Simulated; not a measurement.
GaSb: strain energy, fitted

GaSb, P6_3mc, a = 4.380 Å, c = 7.216 Å. This isn't the usual stable structure of the compound. The program: PBE, PAW, 420 eV, Γ-centred 12×12×8 mesh on 4 atoms, Gaussian smearing 0.10 eV; no spin polarisation. Series: biaxial strain in the a-b plane, c and atoms relaxed; x is the strain in per cent. y is the free energy over the unstrained cell, V0 = 29.970 Å³/atom.

| x (%) | y (meV/atom) |
| --- | --- |
| -3.0 | ? |
| -2.0 | 8.37 |
| -1.0 | 1.99 |
| 0.0 | 0.00 |
| 1.0 | 2.06 |
| 2.0 | 7.81 |
| 3.0 | 16.98 |

Q: Fit y = c2 x² + c3 x³ to the other rows, turn c2 into a modulus, and predict the missing energy.

A: Least squares on the rows shown. y = 2.0136 x² − 0.041036 x³. In eV per unit strain² c2 is 20.14; M is the biaxial modulus (E = M V0 ε²): 20.14 × 160.2 / (29.970) = 108 GPa. The unstrained cell keeps some stress along the strain, worth a slope of 0.08 meV/atom per %, which the form leaves out. At x = -3.0 the fit asked for gives 19.23 meV/atom. The run gave 19.46 meV/atom, so the fit is 0.23 meV/atom too low, 1.2 % of the span of the series, against an rms of 0.06 meV/atom on the fitted rows. The row lies outside the fitted range. With a term in x⁴ added, a fit to the same known rows predicts 18.84 meV/atom, further off still.

Wall-clock times with 4 atoms in the input, where recorded: PBE single point, 40 s on one thread of Arm Neoverse V2; PBE cell relaxation (6 runs), 2.6 to 4.2 min each on one thread of Arm Neoverse V1. The times give a sense of scale, and aren't a controlled comparison. The hosts were shared, so the times are rough. The program was a development build.
